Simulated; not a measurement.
TePt, 4 atoms in the cell. The structure is trigonal, space group R-3m (No. 166). Conventional cell: a = 3.963 Å, b = 3.963 Å, c = 19.983 Å, α = 90.00°, β = 90.00°, γ = 120.00°. Pt (site symmetry 3m) has 3 Te at 2.59 Å and 3 Pt at 2.72 Å as nearest neighbours. Around Te (site symmetry 3m) lie 3 Pt at 2.59 Å. 

| Quantity | Value |
| --- | --- |
| Program | unnamed code |
| Task | phonons |
| Functional | PBE |
| Potentials or basis | built-in PAW |
| Cutoff | 420 eV (not typed: the program's choice for these potentials) |
| k mesh | 8 × 8 × 8 |
| Occupations | fermi-dirac, width 0.05 eV |
| Spin | no spin polarisation |

Potentials or basis: built-in PAW.

Launch:

```console
$ dft run input.yaml --threads 2 --pin off --max-ram 5632MiB --backend cpu --events-out ev --progress --plain --runs-dir out
```

Hardware: 2 threads of Intel(R) Xeon(R) Processor @ 2.70GHz, with other jobs on the host.

Estimate the wall time of this run.

Wall time 4 min on 2 threads of Intel(R) Xeon(R) Processor @ 2.70GHz, with other jobs on the host, peak memory 1.9 GiB. Counts: scf iterations 10, plane waves 1775, k points 150, bands 41.
